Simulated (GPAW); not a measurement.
# MnAu (P4/mmm) in GPAW: reference runs

Aim: a first look at MnAu with PBE, on the cell as given and on a disturbed one.

All numbers are computed with GPAW 26.7.0; they aren't measurements. Logs are shortened: lines on timing, memory, paths and dates and some standing lists are left out, and cuts for length are marked. The log counts tension as positive stress, the text compression.

## 1. The crystal as given

Symmetry: P4/mmm, No. 123, tetragonal system. The conventional cell has a = 3.189 Å, b = 3.189 Å, c = 3.310 Å, α = 90.00°, β = 90.00°, γ = 90.00°. Around Au (site symmetry 4/mmm) lie 8 Mn at 2.80 Å and 4 Au at 3.19 Å. Around Mn (site symmetry 4/mmm) lie 8 Au at 2.80 Å and 4 Mn at 3.19 Å.

The cell comes from a database or a generator and needn't be the stable form of this composition.

## 2. Single point, PBE, collinear spin, ferromagnetic start

Input file run.py:

```python
from ase import Atoms
from ase.dft.bandgap import bandgap
from ase.io import write
from ase.units import Bohr, GPa
from gpaw import GPAW, PW
from gpaw.elf import elf_from_dft_calculation

atoms = Atoms(['Au', 'Mn'],
              cell=[[3.188725, 0.0, 0.0],
                    [0.0, 3.188725, 0.0],
                    [0.0, 0.0, 3.309863]],
              scaled_positions=[[0.0, 0.0, 0.0],
                                [0.5, 0.5, 0.5]],
              pbc=True)
atoms.set_initial_magnetic_moments([0.0, 4.0])

calc = GPAW(mode=PW(600),
            xc='PBE',
            kpts={'size': (8, 8, 8), 'gamma': True},
            occupations={'name': 'fermi-dirac', 'width': 0.05},
            nbands=26,
            convergence={'density': 1e-05, 'energy': 1e-05},
            maxiter=150,
            txt='gpaw.txt')
atoms.calc = calc
energy = atoms.get_potential_energy()
forces = atoms.get_forces()
stress = atoms.get_stress()
calc.write('gs.gpw')
write('result.traj', atoms)
print(f'Energy: {energy:.6f} eV')
print('Forces (eV/A):')
print(forces.round(4))
print('Stress (GPa):', (stress / GPa).round(3))
print('Moments:', calc.get_magnetic_moments().round(3))
print('Fermi level:', round(calc.get_fermi_level(), 4), 'eV')
print(f'Gap: {bandgap(calc)[0]:.4f} eV, direct: {bandgap(calc, direct=True)[0]:.4f} eV')

# fields on the real-space grid
write('density.cube', atoms, data=calc.get_pseudo_density() * Bohr**3)
write('potential.cube', atoms, data=calc.get_electrostatic_potential())
write('spin.cube', atoms, data=(calc.get_pseudo_density(spin=0) - calc.get_pseudo_density(spin=1)) * Bohr**3)
write('elf.cube', atoms, data=elf_from_dft_calculation(calc).data)
```

Potentials or basis: GPAW PAW data sets (gpaw-data 1.2.1), pw.

Launch:

```bash
OMP_NUM_THREADS=1 python run.py
```

gpaw.txt:

```text
__  _  _
 | _ |_)|_||  |
 |__||  | ||/\| - 26.7.0

Input parameters:
  mode=PW(ecut=600.0),
  convergence={'density': 1e-05, 'energy': 1e-05},
  kpts=MonkhorstPack(size=(8, 8, 8), gamma=True),
  maxiter=150,
  nbands=26,
  occupations=Occupations(name='fermi-dirac', width=0.05),
  xc=XC(name='PBE')

Diagonalizing LCAO Hamiltonian
Converting LCAO to pw mode
   .-------.
  /|       |
 * |       |
 | |  Mn   |
 | .-------.
 |/       /
 Au------*

Atoms  # Å, Bohr magnetons
|   | symbol |        x |        y |        z |    initial magnetic moments |
|---|--------|----------|----------|----------|-----------------------------|
| 0 |     Au | 0.000000 | 0.000000 | 0.000000 | ( 0.0000,  0.0000,  0.0000) |
| 1 |     Mn | 1.594362 | 1.594362 | 1.654931 | ( 0.0000,  0.0000,  4.0000) |

Unit cell  # Å
| periodic |        x |        y |        z |  lengths |    angles |
|----------|----------|----------|----------|----------|-----------|
|      yes | 3.188725 | 0.000000 | 0.000000 | 3.188725 | 90.000000 |
|      yes | 0.000000 | 3.188725 | 0.000000 | 3.188725 | 90.000000 |
|      yes | 0.000000 | 0.000000 | 3.309863 | 3.309863 | 90.000000 |

Number of symmetries: 16
Symmetry operations  # r_c * U_cc + t_c -> r_c
|    | kind |            matrix            |
|----|------|------------------------------|
|  0 |  E   |  1, 0, 0,  0, 1, 0,  0, 0, 1 |
|  1 |  σ   |  1, 0, 0,  0, 1, 0,  0, 0,-1 |
|  2 |  σ   |  1, 0, 0,  0,-1, 0,  0, 0, 1 |
|  3 |  C2  |  1, 0, 0,  0,-1, 0,  0, 0,-1 |
|  4 |  σ   |  0, 1, 0,  1, 0, 0,  0, 0, 1 |
|  5 |  C2  |  0, 1, 0,  1, 0, 0,  0, 0,-1 |
|  6 |  C4  |  0, 1, 0, -1, 0, 0,  0, 0, 1 |
|  7 |  S4  |  0, 1, 0, -1, 0, 0,  0, 0,-1 |
|  8 |  C4  |  0,-1, 0,  1, 0, 0,  0, 0, 1 |
|  9 |  S4  |  0,-1, 0,  1, 0, 0,  0, 0,-1 |
| 10 |  σ   |  0,-1, 0, -1, 0, 0,  0, 0, 1 |
| 11 |  C2  |  0,-1, 0, -1, 0, 0,  0, 0,-1 |
| 12 |  σ   | -1, 0, 0,  0, 1, 0,  0, 0, 1 |
| 13 |  C2  | -1, 0, 0,  0, 1, 0,  0, 0,-1 |
| 14 |  C2  | -1, 0, 0,  0,-1, 0,  0, 0, 1 |
| 15 |  i   | -1, 0, 0,  0,-1, 0,  0, 0,-1 |

BZ-sampling:
  Number of BZ points: 512
  Number of IBZ points: 75

  Monkhorst-Pack size: [8, 8, 8]
  Monkhorst-Pack shift: [0.0625, 0.0625, 0.0625]

K-points  # in reciprocal-cell coordinates
|     |                                coordinates |     weight |
|-----|--------------------------------------------|------------|
|   0 | (  0.00000000,   0.00000000,   0.00000000) | 0.00195312 |
|   1 | (  0.00000000,   0.00000000,   0.12500000) | 0.00390625 |
|   2 | (  0.00000000,   0.00000000,   0.25000000) | 0.00390625 |
|   3 | (  0.00000000,   0.00000000,   0.37500000) | 0.00390625 |
|   4 | (  0.00000000,   0.00000000,   0.50000000) | 0.00195312 |
|   5 | (  0.12500000,   0.00000000,   0.00000000) | 0.00781250 |
|   6 | (  0.12500000,   0.00000000,   0.12500000) | 0.01562500 |
|   7 | (  0.12500000,   0.00000000,   0.25000000) | 0.01562500 |
|   8 | (  0.12500000,   0.00000000,   0.37500000) | 0.01562500 |
|   9 | (  0.12500000,   0.00000000,   0.50000000) | 0.00781250 |
| ... |                                            |            |
|  74 | (  0.50000000,   0.50000000,   0.50000000) | 0.00195312 |

Plane wave coefficients: 1144
Cutoff: 600.0 eV

Spin-components: 2 (collinear spins)
Bands:           26
Projectors:      12
Spin-degeneracy: 1
Datatype:        complex128

Parallelization:
  kpt:    1
  domain: 1
  band:   1

Density:
  Valence electrons: 26.0
  Components: 2
  Grid points: [20 20 20]
  Charge: 0.0  # |e|

Potential:
  Grid points: [20 20 20]

species:
  Au:
    name:    Gold
    Z:       79.0
    valence: 11
    core:    68
    charge:  0.0  # [|e|]
    compensation charges:
      type: gauss
      rc: 0.42  # [Å]
      lmax: 2
    cutoffs:
      filter: 2.33  # [Å]
      core: 2.81  # [Å]
    projectors
    | kind |    occ | energy [eV] | rcut [Å] |
    |------|--------|-------------|----------|
    |   6s |  1.000 |      -5.728 |    1.323 |
    |   6p |  0.000 |      -0.775 |    1.323 |
    |   5d | 10.000 |      -6.891 |    1.323 |
    |    s |        |      21.484 |    1.323 |
    |    p |        |      26.436 |    1.323 |
    |    d |        |      20.321 |    1.323 |

    Using partial waves for Au as LCAO basis

  Mn:
    name:    Manganese
    Z:       25.0
    valence: 15
    core:    10
    charge:  0.0  # [|e|]
    compensation charges:
      type: gauss
      rc: 0.38  # [Å]
      lmax: 2
    cutoffs:
      filter: 2.14  # [Å]
      core: 0.86  # [Å]
    projectors
    | kind |    occ | energy [eV] | rcut [Å] |
    |------|--------|-------------|----------|
    |   3s |  2.000 |     -85.859 |    1.275 |
    |   4s |  2.000 |      -5.106 |    1.275 |
    |   3p |  6.000 |     -54.597 |    1.281 |
    |   4p |  0.000 |      -1.371 |    1.281 |
    |   3d |  5.000 |      -6.771 |    1.138 |
    |    d |        |      20.441 |    1.138 |

    Using partial waves for Mn as LCAO basis

Reference energy: -548112.359182  # eV

eigensolver:
  PPCG
  Converge bands: occupied
  niter=2

density mixing:
  MSR1-Mixer
  Pratt-step length: 0.05
  Maximum mixing coefficient: 0.75
  Old densities: 10
  SVD Regularization: 0.005
  Good broyden scale: 1.0
  Trust region scale: 1.0
  Backstep threshold: 4.0
  History deletion threshold: 6.0
  Fourier metric: weight=20.0, sigma=0.015

occupation numbers:
  Fermi-Dirac:
    width: 0.0500  # eV

poisson solver:
  ecut: 4800.0  # eV

xc functional:
  name: PBE with 2 nearest neighbor stencil

convergence criteria:
- Maximum integral of absolute [dens]ity change: 1e-05 electrons / valence electron
- Maximum [total energy] change in last 3 cyles: 1e-05 eV / valence electron
- Maximum integral of absolute [eigenst]ate change: 4e-08 eV^2 / valence electron
maximum number of iterations: 150

SCF iterations
|iter     | |      energy | eigst |  dens |  magmom |
|---------|-|-------------|-------|-------|---------|
|iter:   1| |  -14.501622 | -0.08 |       |  +4.0039|
|iter:   2| |  -13.535089 | -2.39 | -0.89 |  +3.9915|
|iter:   3| |  -12.906386 | -2.39 | -1.08 |  +3.9801|
|iter:   4| |  -12.808178 | -2.51 | -1.35 |  +3.9902|
|iter:   5| |  -12.815742 | -3.66 | -1.71 |  +4.0117|
|iter:   6| |  -12.825703 | -3.21 | -1.87 |  +4.0629|
|iter:   7| |  -12.825907 | -4.98 | -2.67 |  +4.0704|
|iter:   8| |  -12.825981 | -5.26 | -2.93 |  +4.0775|
|iter:   9| |  -12.825980c| -6.61 | -3.47 |  +4.0790|
|iter:  10| |  -12.825980c| -7.60c| -3.93 |  +4.0799|
|iter:  11| |  -12.825980c| -7.79c| -4.72 |  +4.0799|
|iter:  12| |  -12.825979c| -8.20c| -5.08c|  +4.0799|

Converged in 12 steps
Energy contributions relative to reference atoms: (reference = -548112.359182)

Energy contributions:
  Kinetic:          -6.842696
  Coulomb:           5.985787
  Zero:              0.328456
  External:          0.000000
  Xc:              -12.292676
  Entropy:          -0.009701
  Spinorbit:         0.000000
  ----------------------------
  Free energy:     -12.830830
  Extrapolated:    -12.825979

dipole moment: (-11.070976, -11.070976, -11.491556)  # |e|*Ang

Total magnetic moment: (0.000000, 0.000000, 4.079941)

Local magnetic moments
|        x |        y |        z |
|----------|----------|----------|
| 0.000000 | 0.000000 | 0.063470 |  # Au   0
| 0.000000 | 0.000000 | 3.804381 |  # Mn   1

Fermi level: 8.605
Eigenvalues  # (at kpt = [0.000, 0.000, 0.000])
| band index |      eig [eV] | occ [0-1] |      eig [eV] | occ [0-1] |
|------------|---------------|-----------|---------------|-----------|
|          0 |       -72.770 |     1.000 |       -68.510 |     1.000 |
|        ... |               |           |               |           |
|          5 |         2.421 |     1.000 |         2.717 |     1.000 |
|          6 |         2.421 |     1.000 |         2.750 |     1.000 |
|          7 |         4.240 |     1.000 |         4.611 |     1.000 |
|          8 |         4.240 |     1.000 |         4.611 |     1.000 |
|          9 |         4.419 |     1.000 |         4.756 |     1.000 |
|         10 |         6.105 |     1.000 |         9.401 |     0.000 |
|         11 |         6.270 |     1.000 |         9.563 |     0.000 |
|         12 |         7.062 |     1.000 |        10.462 |     0.000 |
|         13 |         7.103 |     1.000 |        10.462 |     0.000 |
|         14 |         7.103 |     1.000 |        10.467 |     0.000 |
|         15 |        14.036 |     0.000 |        14.478 |     0.000 |
|         16 |        15.143 |     0.000 |        15.588 |     0.000 |
|         17 |        15.143 |     0.000 |        15.588 |     0.000 |
|         18 |        19.657 |     0.000 |        20.892 |     0.000 |
|         19 |        21.615 |     0.000 |        22.703 |     0.000 |
|        ... |               |           |               |           |
|         25 |        32.624 |     0.000 |        33.002 |     0.000 |

No gap
No difference between direct/indirect transitions

Forces  # eV/Ang
|        x |       y |       z |
|----------|---------|---------|
|  0.00000 | 0.00000 | 0.00000 |  # Au   0
| -0.00000 | 0.00000 | 0.00000 |  # Mn   1

Stress tensor  # eV/Ang^3
|        x |        y |        z |
|----------|----------|----------|
| 0.004596 | 0.000000 | 0.000000 |
| 0.000000 | 0.004596 | 0.000000 |
| 0.000000 | 0.000000 | 0.009666 |

# Writing to gs.gpw (mode='')
```

It took 68 s on 1 thread of Arm Neoverse V2, shared host; peak memory 0.23 GiB.

Results:

```
Free energy            : -12.8308 eV
Pressure               : -1.0 GPa
Band gap on the k mesh : none (metal or under the smearing width)
Net moment             : 4.08 μB per cell
Site moments           : Au +0.06; Mn +3.80 μB
```

Caveat: with these Cu and Au data sets, volumes or pressures lay over 1.5 % or 2 GPa off other programs in two to four cells of ten. Spin-orbit coupling is left out, which matters for the levels of Au.

## 3. Single point, PBE, collinear spin, ferromagnetic start (atoms moved at random, drawn with an rms of 0.05 Å)

run.py, as its differences from that of step 2:

```diff
@@ -3,5 +3,4 @@
 from ase.io import write
-from ase.units import Bohr, GPa
+from ase.units import GPa
 from gpaw import GPAW, PW
-from gpaw.elf import elf_from_dft_calculation
 
@@ -11,4 +10,4 @@
                     [0.0, 0.0, 3.309863]],
-              scaled_positions=[[0.0, 0.0, 0.0],
-                                [0.5, 0.5, 0.5]],
+              scaled_positions=[[-0.018408, -0.006436, 0.010024],
+                                [0.498924, 0.501591, 0.503432]],
               pbc=True)
@@ -37,7 +36 @@
 print(f'Gap: {bandgap(calc)[0]:.4f} eV, direct: {bandgap(calc, direct=True)[0]:.4f} eV')
-
-# fields on the real-space grid
-write('density.cube', atoms, data=calc.get_pseudo_density() * Bohr**3)
-write('potential.cube', atoms, data=calc.get_electrostatic_potential())
-write('spin.cube', atoms, data=(calc.get_pseudo_density(spin=0) - calc.get_pseudo_density(spin=1)) * Bohr**3)
-write('elf.cube', atoms, data=elf_from_dft_calculation(calc).data)
```

Potentials or basis: GPAW PAW data sets (gpaw-data 1.2.1), pw.

Launch:

```bash
OMP_NUM_THREADS=1 python run.py
```

gpaw.txt:

```text
__  _  _
 | _ |_)|_||  |
 |__||  | ||/\| - 26.7.0

Input parameters:
  mode=PW(ecut=600.0),
  convergence={'density': 1e-05, 'energy': 1e-05},
  kpts=MonkhorstPack(size=(8, 8, 8), gamma=True),
  maxiter=150,
  nbands=26,
  occupations=Occupations(name='fermi-dirac', width=0.05),
  xc=XC(name='PBE')

Diagonalizing LCAO Hamiltonian
Converting LCAO to pw mode
   .-------.
  /|       |
 * |       |
 | |  Mn   |
 | .-------Au
 |/       /
 *-------*

Atoms  # Å, Bohr magnetons
|   | symbol |         x |         y |        z |    initial magnetic moments |
|---|--------|-----------|-----------|----------|-----------------------------|
| 0 |     Au | -0.058698 | -0.020523 | 0.033178 | ( 0.0000,  0.0000,  0.0000) |
| 1 |     Mn |  1.590931 |  1.599436 | 1.666291 | ( 0.0000,  0.0000,  4.0000) |

Unit cell  # Å
| periodic |        x |        y |        z |  lengths |    angles |
|----------|----------|----------|----------|----------|-----------|
|      yes | 3.188725 | 0.000000 | 0.000000 | 3.188725 | 90.000000 |
|      yes | 0.000000 | 3.188725 | 0.000000 | 3.188725 | 90.000000 |
|      yes | 0.000000 | 0.000000 | 3.309863 | 3.309863 | 90.000000 |

Number of symmetries: 1
Symmetry operations  # r_c * U_cc + t_c -> r_c
|   | kind |            matrix            |
|---|------|------------------------------|
| 0 |  E   |  1, 0, 0,  0, 1, 0,  0, 0, 1 |

BZ-sampling:
  Number of BZ points: 512
  Number of IBZ points: 260

  Monkhorst-Pack size: [8, 8, 8]
  Monkhorst-Pack shift: [0.0625, 0.0625, 0.0625]

K-points  # in reciprocal-cell coordinates
|     |                                coordinates |     weight |
|-----|--------------------------------------------|------------|
|   0 | (  0.00000000,   0.00000000,   0.00000000) | 0.00195312 |
|   1 | (  0.00000000,   0.00000000,   0.12500000) | 0.00390625 |
|   2 | (  0.00000000,   0.00000000,   0.25000000) | 0.00390625 |
|   3 | (  0.00000000,   0.00000000,   0.37500000) | 0.00390625 |
|   4 | (  0.00000000,   0.00000000,   0.50000000) | 0.00195312 |
|   5 | (  0.00000000,   0.12500000,  -0.37500000) | 0.00390625 |
|   6 | (  0.00000000,   0.12500000,  -0.25000000) | 0.00390625 |
|   7 | (  0.00000000,   0.12500000,  -0.12500000) | 0.00390625 |
[... 104 lines left out ...]

xc functional:
  name: PBE with 2 nearest neighbor stencil

convergence criteria:
- Maximum integral of absolute [dens]ity change: 1e-05 electrons / valence electron
- Maximum [total energy] change in last 3 cyles: 1e-05 eV / valence electron
- Maximum integral of absolute [eigenst]ate change: 4e-08 eV^2 / valence electron
maximum number of iterations: 150

SCF iterations
|iter     | |      energy | eigst |  dens |  magmom |
|---------|-|-------------|-------|-------|---------|
|iter:   1| |  -14.498004 | -0.08 |       |  +4.0039|
|iter:   2| |  -13.527403 | -2.39 | -0.89 |  +3.9914|
|iter:   3| |  -12.898984 | -2.39 | -1.08 |  +3.9803|
|iter:   4| |  -12.800190 | -2.50 | -1.35 |  +3.9912|
|iter:   5| |  -12.807642 | -3.64 | -1.71 |  +4.0127|
|iter:   6| |  -12.817565 | -3.21 | -1.87 |  +4.0640|
|iter:   7| |  -12.817747 | -4.97 | -2.67 |  +4.0712|
|iter:   8| |  -12.817820c| -5.34 | -2.94 |  +4.0778|
|iter:   9| |  -12.817820c| -6.56 | -3.44 |  +4.0795|
|iter:  10| |  -12.817820c| -7.69c| -3.95 |  +4.0803|
|iter:  11| |  -12.817820c| -7.57c| -4.62 |  +4.0804|
|iter:  12| |  -12.817819c| -8.26c| -5.11c|  +4.0804|

Converged in 12 steps
Energy contributions relative to reference atoms: (reference = -548112.359182)

Energy contributions:
  Kinetic:          -6.680057
  Coulomb:           5.848185
  Zero:              0.328562
  External:          0.000000
  Xc:              -12.309707
  Entropy:          -0.009605
  Spinorbit:         0.000000
  ----------------------------
  Free energy:     -12.822622
  Extrapolated:    -12.817819

dipole moment: (10.358342, 10.829335, -11.065179)  # |e|*Ang

Total magnetic moment: (0.000000, 0.000000, 4.080414)

Local magnetic moments
|        x |        y |        z |
|----------|----------|----------|
| 0.000000 | 0.000000 | 0.064554 |  # Au   0
| 0.000000 | 0.000000 | 3.803587 |  # Mn   1

Fermi level: 8.606
Eigenvalues  # (at kpt = [0.000, 0.000, 0.000])
| band index |      eig [eV] | occ [0-1] |      eig [eV] | occ [0-1] |
|------------|---------------|-----------|---------------|-----------|
|          0 |       -72.767 |     1.000 |       -68.508 |     1.000 |
|        ... |               |           |               |           |
|          5 |         2.415 |     1.000 |         2.715 |     1.000 |
|          6 |         2.421 |     1.000 |         2.746 |     1.000 |
|          7 |         4.230 |     1.000 |         4.603 |     1.000 |
|          8 |         4.243 |     1.000 |         4.611 |     1.000 |
|          9 |         4.420 |     1.000 |         4.755 |     1.000 |
|         10 |         6.100 |     1.000 |         9.392 |     0.000 |
|         11 |         6.271 |     1.000 |         9.560 |     0.000 |
|         12 |         7.058 |     1.000 |        10.457 |     0.000 |
|         13 |         7.097 |     1.000 |        10.462 |     0.000 |
|         14 |         7.112 |     1.000 |        10.467 |     0.000 |
|         15 |        14.040 |     0.000 |        14.485 |     0.000 |
|         16 |        15.149 |     0.000 |        15.595 |     0.000 |
|         17 |        15.163 |     0.000 |        15.615 |     0.000 |
|         18 |        19.649 |     0.000 |        20.883 |     0.000 |
|         19 |        21.606 |     0.000 |        22.690 |     0.000 |
|        ... |               |           |               |           |
|         25 |        32.623 |     0.000 |        32.987 |     0.000 |

No gap
No difference between direct/indirect transitions

Forces  # eV/Ang
|        x |        y |        z |
|----------|----------|----------|
|  0.21502 |  0.10048 | -0.09301 |  # Au   0
| -0.21505 | -0.10049 |  0.09303 |  # Mn   1

Stress tensor  # eV/Ang^3
|         x |         y |        z |
|-----------|-----------|----------|
|  0.003784 | -0.000669 | 0.000626 |
| -0.000669 |  0.003232 | 0.000293 |
|  0.000626 |  0.000293 | 0.008229 |

# Writing to gs.gpw (mode='')
```

It took 3.7 min on 1 thread of Arm Neoverse V2, shared host; peak memory 0.46 GiB.

What came out:

| Item | Value |
| --- | --- |
| Free energy | -12.8226 eV |
| Pressure | -0.8 GPa |
| Largest force | 0.255 eV/Å |
| Band gap on the k mesh | none (metal or under the smearing width) |
| Net moment | 4.08 μB per cell |
| Site moments | Au +0.06; Mn +3.80 μB |

Forces in eV/Å, atoms in the order of the input:
```
Au   0.215  0.100 -0.093
Mn  -0.215 -0.100  0.093
```

Caveat: with these Cu and Au data sets, volumes or pressures lay over 1.5 % or 2 GPa off other programs in two to four cells of ten. The run has no spin-orbit coupling, so splittings on Au are missing.
